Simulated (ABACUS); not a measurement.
Write an ASE script for ABACUS 3.10.1 that does the following.

* Task: single point
* Functional: PBE
* Potentials or basis: PseudoDojo NC SR 0.4.1 PBE standard
* Cutoff: 1361 eV
* Density cutoff: 5442 eV
* Basis: DZP LCAO (the cutoffs set its grid)
* k mesh: 6 × 6 × 6
* Occupations: fermi-dirac, width 0.05 eV
* Spin: no spin polarisation
* Radial cutoff of the potentials (pseudo_rcut): 7 bohr
* Orbital files: Ba Ba_confined-atom_9au_3s2p2d.orb, O O_confined-atom_6au_2s2p1d.orb
* SCF threshold on the density: 1e-07
* Max SCF steps: 100
* Eigensolver: genelpa
* Mixing: broyden
* Mixing share: 0.7
* Symmetry key: 1
* Bands: 12

The structure of BaO lies in BaO.cif:

```cif
data_BaO
_cell_length_a 5.50000000
_cell_length_b 5.50000000
_cell_length_c 5.50000000
_cell_angle_alpha 90.00000000
_cell_angle_beta 90.00000000
_cell_angle_gamma 90.00000000
_space_group_name_H-M_alt 'Fm-3m'
_space_group_name_Hall '-F 4 2 3'
_space_group_IT_number 225
loop_
_space_group_symop_operation_xyz
'x,y,z'
'-x,-y,-z'
'-y,x,z'
'y,-x,-z'
'-x,-y,z'
'x,y,-z'
'y,-x,z'
'-y,x,-z'
'x,-y,-z'
'-x,y,z'
'-y,-x,-z'
'y,x,z'
'-x,y,-z'
'x,-y,z'
'y,x,-z'
'-y,-x,z'
'z,x,y'
'-z,-x,-y'
'z,-y,x'
'-z,y,-x'
'z,-x,-y'
'-z,x,y'
'z,y,-x'
'-z,-y,x'
'-z,x,-y'
'z,-x,y'
'-z,-y,-x'
'z,y,x'
'-z,-x,y'
'z,x,-y'
'-z,y,x'
'z,-y,-x'
'y,z,x'
'-y,-z,-x'
'x,z,-y'
'-x,-z,y'
'-y,z,-x'
'y,-z,x'
'-x,z,y'
'x,-z,-y'
'-y,-z,x'
'y,z,-x'
'-x,-z,-y'
'x,z,y'
'y,-z,-x'
'-y,z,x'
'x,-z,y'
'-x,z,-y'
'x,y+1/2,z+1/2'
'-x,-y+1/2,-z+1/2'
'-y,x+1/2,z+1/2'
'y,-x+1/2,-z+1/2'
'-x,-y+1/2,z+1/2'
'x,y+1/2,-z+1/2'
'y,-x+1/2,z+1/2'
'-y,x+1/2,-z+1/2'
'x,-y+1/2,-z+1/2'
'-x,y+1/2,z+1/2'
'-y,-x+1/2,-z+1/2'
'y,x+1/2,z+1/2'
'-x,y+1/2,-z+1/2'
'x,-y+1/2,z+1/2'
'y,x+1/2,-z+1/2'
'-y,-x+1/2,z+1/2'
'z,x+1/2,y+1/2'
'-z,-x+1/2,-y+1/2'
'z,-y+1/2,x+1/2'
'-z,y+1/2,-x+1/2'
'z,-x+1/2,-y+1/2'
'-z,x+1/2,y+1/2'
'z,y+1/2,-x+1/2'
'-z,-y+1/2,x+1/2'
'-z,x+1/2,-y+1/2'
'z,-x+1/2,y+1/2'
'-z,-y+1/2,-x+1/2'
'z,y+1/2,x+1/2'
'-z,-x+1/2,y+1/2'
'z,x+1/2,-y+1/2'
'-z,y+1/2,x+1/2'
'z,-y+1/2,-x+1/2'
'y,z+1/2,x+1/2'
'-y,-z+1/2,-x+1/2'
'x,z+1/2,-y+1/2'
'-x,-z+1/2,y+1/2'
'-y,z+1/2,-x+1/2'
'y,-z+1/2,x+1/2'
'-x,z+1/2,y+1/2'
'x,-z+1/2,-y+1/2'
'-y,-z+1/2,x+1/2'
'y,z+1/2,-x+1/2'
'-x,-z+1/2,-y+1/2'
'x,z+1/2,y+1/2'
'y,-z+1/2,-x+1/2'
'-y,z+1/2,x+1/2'
'x,-z+1/2,y+1/2'
'-x,z+1/2,-y+1/2'
'x+1/2,y,z+1/2'
'-x+1/2,-y,-z+1/2'
'-y+1/2,x,z+1/2'
'y+1/2,-x,-z+1/2'
'-x+1/2,-y,z+1/2'
'x+1/2,y,-z+1/2'
'y+1/2,-x,z+1/2'
'-y+1/2,x,-z+1/2'
'x+1/2,-y,-z+1/2'
'-x+1/2,y,z+1/2'
'-y+1/2,-x,-z+1/2'
'y+1/2,x,z+1/2'
'-x+1/2,y,-z+1/2'
'x+1/2,-y,z+1/2'
'y+1/2,x,-z+1/2'
'-y+1/2,-x,z+1/2'
'z+1/2,x,y+1/2'
'-z+1/2,-x,-y+1/2'
'z+1/2,-y,x+1/2'
'-z+1/2,y,-x+1/2'
'z+1/2,-x,-y+1/2'
'-z+1/2,x,y+1/2'
'z+1/2,y,-x+1/2'
'-z+1/2,-y,x+1/2'
'-z+1/2,x,-y+1/2'
'z+1/2,-x,y+1/2'
'-z+1/2,-y,-x+1/2'
'z+1/2,y,x+1/2'
'-z+1/2,-x,y+1/2'
'z+1/2,x,-y+1/2'
'-z+1/2,y,x+1/2'
'z+1/2,-y,-x+1/2'
'y+1/2,z,x+1/2'
'-y+1/2,-z,-x+1/2'
'x+1/2,z,-y+1/2'
'-x+1/2,-z,y+1/2'
'-y+1/2,z,-x+1/2'
'y+1/2,-z,x+1/2'
'-x+1/2,z,y+1/2'
'x+1/2,-z,-y+1/2'
'-y+1/2,-z,x+1/2'
'y+1/2,z,-x+1/2'
'-x+1/2,-z,-y+1/2'
'x+1/2,z,y+1/2'
'y+1/2,-z,-x+1/2'
'-y+1/2,z,x+1/2'
'x+1/2,-z,y+1/2'
'-x+1/2,z,-y+1/2'
'x+1/2,y+1/2,z'
'-x+1/2,-y+1/2,-z'
'-y+1/2,x+1/2,z'
'y+1/2,-x+1/2,-z'
'-x+1/2,-y+1/2,z'
'x+1/2,y+1/2,-z'
'y+1/2,-x+1/2,z'
'-y+1/2,x+1/2,-z'
'x+1/2,-y+1/2,-z'
'-x+1/2,y+1/2,z'
'-y+1/2,-x+1/2,-z'
'y+1/2,x+1/2,z'
'-x+1/2,y+1/2,-z'
'x+1/2,-y+1/2,z'
'y+1/2,x+1/2,-z'
'-y+1/2,-x+1/2,z'
'z+1/2,x+1/2,y'
'-z+1/2,-x+1/2,-y'
'z+1/2,-y+1/2,x'
'-z+1/2,y+1/2,-x'
'z+1/2,-x+1/2,-y'
'-z+1/2,x+1/2,y'
'z+1/2,y+1/2,-x'
'-z+1/2,-y+1/2,x'
'-z+1/2,x+1/2,-y'
'z+1/2,-x+1/2,y'
'-z+1/2,-y+1/2,-x'
'z+1/2,y+1/2,x'
'-z+1/2,-x+1/2,y'
'z+1/2,x+1/2,-y'
'-z+1/2,y+1/2,x'
'z+1/2,-y+1/2,-x'
'y+1/2,z+1/2,x'
'-y+1/2,-z+1/2,-x'
'x+1/2,z+1/2,-y'
'-x+1/2,-z+1/2,y'
'-y+1/2,z+1/2,-x'
'y+1/2,-z+1/2,x'
'-x+1/2,z+1/2,y'
'x+1/2,-z+1/2,-y'
'-y+1/2,-z+1/2,x'
'y+1/2,z+1/2,-x'
'-x+1/2,-z+1/2,-y'
'x+1/2,z+1/2,y'
'y+1/2,-z+1/2,-x'
'-y+1/2,z+1/2,x'
'x+1/2,-z+1/2,y'
'-x+1/2,z+1/2,-y'
loop_
_atom_site_label
_atom_site_type_symbol
_atom_site_symmetry_multiplicity
_atom_site_Wyckoff_symbol
_atom_site_fract_x
_atom_site_fract_y
_atom_site_fract_z
_atom_site_occupancy
Ba1 Ba 4 a 0.0000000000 0.0000000000 0.0000000000 1
O1 O 4 b 0.5000000000 0.0000000000 0.0000000000 1
```

These files were run (other wordings do the same):

run_abacus.py

```python
"""ABACUS run from a structure file: ASE reads it, the script writes STRU, KPT and INPUT."""
import re
import subprocess
import spglib
from ase import Atoms
from ase.io import read
from ase.units import Bohr

atoms = read("BaO.cif")
cell, frac, numbers = spglib.standardize_cell((atoms.cell[:], atoms.get_scaled_positions(), atoms.numbers), to_primitive=True, symprec=1e-4)
atoms = Atoms(numbers=numbers, cell=cell, scaled_positions=frac, pbc=True)  # the primitive cell
atoms = atoms[(-atoms.numbers).argsort(kind="stable")]  # ABACUS lists atoms element by element
pseudo = {'Ba': 'Ba.upf', 'O': 'O.upf'}
orbital = {'Ba': 'Ba_confined-atom_9au_3s2p2d.orb', 'O': 'O_confined-atom_6au_2s2p1d.orb'}
magmoms = None
kmesh = [6, 6, 6]
params = {
    'suffix': 'BaO',
    'calculation': 'scf',
    'basis_type': 'lcao',
    'pseudo_dir': './',
    'orbital_dir': './',
    'symmetry': 1,
    'dft_functional': 'pbe',
    'ecutwfc': 100,
    'pseudo_rcut': 7,
    'nspin': 1,
    'nbands': 12,
    'ks_solver': 'genelpa',
    'smearing_method': 'fd',
    'smearing_sigma': 0.00367493,
    'scf_thr': 1e-07,
    'scf_nmax': 100,
    'mixing_type': 'broyden',
    'mixing_beta': 0.7,
    'cal_force': 1,
    'cal_stress': 1,
    'out_mul': 1,
}

symbols = atoms.get_chemical_symbols()
elements = list(dict.fromkeys(symbols))
lines = ["ATOMIC_SPECIES"] + [f"{e} {atoms.get_masses()[symbols.index(e)]:.4f} {pseudo[e]}" for e in elements]
if orbital:
    lines += ["", "NUMERICAL_ORBITAL"] + [orbital[e] for e in elements]
lines += ["", "LATTICE_CONSTANT", f"{1 / Bohr:.10f}", "", "LATTICE_VECTORS"]
lines += [" ".join(f"{x:.10f}" for x in v) for v in atoms.cell]
lines += ["", "ATOMIC_POSITIONS", "Direct"]
for e in elements:
    lines += ["", e, "0.0", str(symbols.count(e))]
    for i, p in enumerate(atoms.get_scaled_positions(wrap=False)):
        if symbols[i] == e:
            mag = "" if magmoms is None else " mag " + " ".join(str(x) for x in (magmoms[i] if isinstance(magmoms[i], list) else [magmoms[i]]))
            lines.append(" ".join(f"{x:.10f}" for x in p) + " 1 1 1" + mag)
open("STRU", "w").write("\n".join(lines) + "\n")
open("KPT", "w").write("K_POINTS\n0\nGamma\n%d %d %d 0 0 0\n" % tuple(kmesh))
open("INPUT", "w").write("INPUT_PARAMETERS\n" + "".join(f"{k:<20s}{v}\n" for k, v in params.items()))

done = subprocess.run(['mpirun', '-np', '4', 'abacus'])
if done.returncode:
    raise SystemExit(done.returncode)
log = open("OUT.BaO/running_scf.log").read()
print("final energy (eV):", re.findall(r"FINAL_ETOT_IS (\S+)", log))
```

Potentials or basis: PseudoDojo NC SR 0.4.1 PBE standard, DZP LCAO (the cutoffs set its grid).

Run with:

```console
$ OMP_NUM_THREADS=1 python run_abacus.py > log
```

It gave:

* Pressure: 5.4 GPa
* Band gap on the k mesh: 1.83 eV, direct
* Mulliken charges: Ba +1.02; O -1.02 e

Caveat: the atomic orbitals were generated for these runs and aren't a published set; Mulliken charges move with the basis; this release of the barium file is off; spin-orbit coupling is left out, which moves the levels of the heavy elements; the basis of atomic orbitals isn't converged, which shifts pressures, moduli and gaps.

It took 4.5 s on 4 MPI ranks on Intel(R) Xeon(R) 6975P-C (Granite Rapids) (shared host), peak memory 0.4 GiB a rank.
